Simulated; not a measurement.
# How far is PAW off for AgAsSe₂?

```yaml
crystal:
  lattice:
    - [1.95750, 1.13016, 6.79200]
    - [-1.95750, 1.13016, 6.79200]
    - [0.00000, -2.26033, 6.79200]
  atoms:
    - { symbol: Ag, position: [0.50000, 0.50000, 0.50000] }
    - { symbol: As, position: [0.00000, 0.00000, 0.00000] }
    - { symbol: Se, position: [0.26000, 0.26000, 0.26000] }
    - { symbol: Se, position: [0.74000, 0.74000, 0.74000] }
```

Atom numbers follow the list: Ag1, As2, Se3, Se4.

The cell is COD entry 1509200, as deposited and not checked against the literature; nothing was relaxed.

Levels of theory: DFT, PBE, PAW with the program's default frozen-core files, scalar-relativistic; DFT, PBE, all-electron LAPW, scalar-relativistic.

For PAW: a Γ-centred 7×7×7 k mesh, Fermi–Dirac smearing of 0.03 eV, cutoff 420 eV, no spin polarisation. LAPW targets a basis error of 0.5 meV/atom. The runs share mesh, smearing and spin set-up. Plane-wave (PAW) pressures include the program's estimate of the Pulay term.

Stress and pressure are positive in compression.

Levels count from the Fermi level.

PAW results:

```tsv
quantity	PAW
pressure (GPa)	-0.59
stress xx (GPa)	-0.44
stress zz (GPa)	-0.88
force on Se3, z (eV/Å)	-0.591
highest filled level at H2 (eV)	-0.539
lowest empty level at H2 (eV)	0.953
highest filled level at L (eV)	-1.769
lowest empty level at L (eV)	0.303
highest filled level at S2 (eV)	-0.524
lowest empty level at S2 (eV)	1.444
```

(1) What does all-electron LAPW give for the same quantities?

## Answers

(1) 
```json
{"quantity": "pressure (GPa)", "LAPW": "-0.58"}
{"quantity": "stress xx (GPa)", "LAPW": "-0.44"}
{"quantity": "stress zz (GPa)", "LAPW": "-0.88"}
{"quantity": "force on Se3, z (eV/Å)", "LAPW": "-0.592"}
{"quantity": "highest filled level at H2 (eV)", "LAPW": "-0.539"}
{"quantity": "lowest empty level at H2 (eV)", "LAPW": "0.953"}
{"quantity": "highest filled level at L (eV)", "LAPW": "-1.770"}
{"quantity": "lowest empty level at L (eV)", "LAPW": "0.302"}
{"quantity": "highest filled level at S2 (eV)", "LAPW": "-0.524"}
{"quantity": "lowest empty level at S2 (eV)", "LAPW": "1.443"}
```

Time and hardware: of two timed runs behind this (inputs of 4 atoms), the shorter took 47 s of wall time and the longer 2.3 min, on one thread (processor not recorded). Launch command: `dft run input.yaml --threads 1 --pin off --max-ram 3072MiB --backend cpu --events-out ev --progress --plain --runs-dir out`. The program was a development build.
